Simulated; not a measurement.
# CuCl: all-electron results

```xyz
2
Lattice="1.9053 1.1000 3.0543 -1.9053 1.1000 3.0543 0.0000 -2.2000 3.0543" Properties=species:S:1:pos:R:3 pbc="T T T"
Cu    0.0000    0.0000    0.1036
Cl    0.0000    0.0000    6.9244
```

Atom numbers follow the list: Cu1, Cl2.

The cell is the one relaxed in the Materials Project (mp-22914), not relaxed further here; entries there can be hypothetical.

Levels of theory: DFT, r2SCAN, all-electron LAPW, scalar-relativistic; DFT, r2SCAN, PAW with the program's default frozen-core files, scalar-relativistic; DFT, r2SCAN, all-electron PAW with datasets made for the crystal, scalar-relativistic.

For LAPW: a Γ-centred 10×10×10 k mesh, Fermi–Dirac smearing of 0.03 eV, basis error target 1 meV/atom, no spin polarisation. PAW takes a cutoff of 500 eV at this cell (files made with PBE, cores remade for this functional). The crystal-made all-electron datasets (AE datasets) take a cutoff of 300 eV at this cell. The runs share mesh, smearing and spin set-up. Values come from LAPW unless marked.

```json
{
  "Band gap": "0.95 eV, direct at Γ",
  "Stress xx, yy, zz (compression positive)": "-0.14, -0.14, 0.10 GPa",
  "Largest force": "0.020 eV/Å on Cl2",
  "Löwdin charges (with 0.15 e of the cell spilling out of the atomic basis, so their sizes and signs hang on that basis)": "Cu1 0.62, Cl2 -0.46 e",
  "Bader charges (from the PAW run)": "Cu1 +0.65, Cl2 -0.65 e",
  "Field gradients Vzz (crystal-made datasets)": "Cu1 0.51 (η = 0.00), Cl2 -0.96 (η = 0.00) in 10²¹ V/m²",
  "Volume per atom": "19.20 Å³",
  "Pressure at this cell": "-0.06 GPa"
}
```

Run times: 3 timed runs behind this (inputs of 2 atoms) took 47 to 74 s of wall time each, on one thread (processor not recorded). Launch command: `dft run input.yaml --threads 1 --pin off --max-ram 2048MiB --backend cpu --events-out ev --progress --plain --runs-dir out`. The program was a development build.
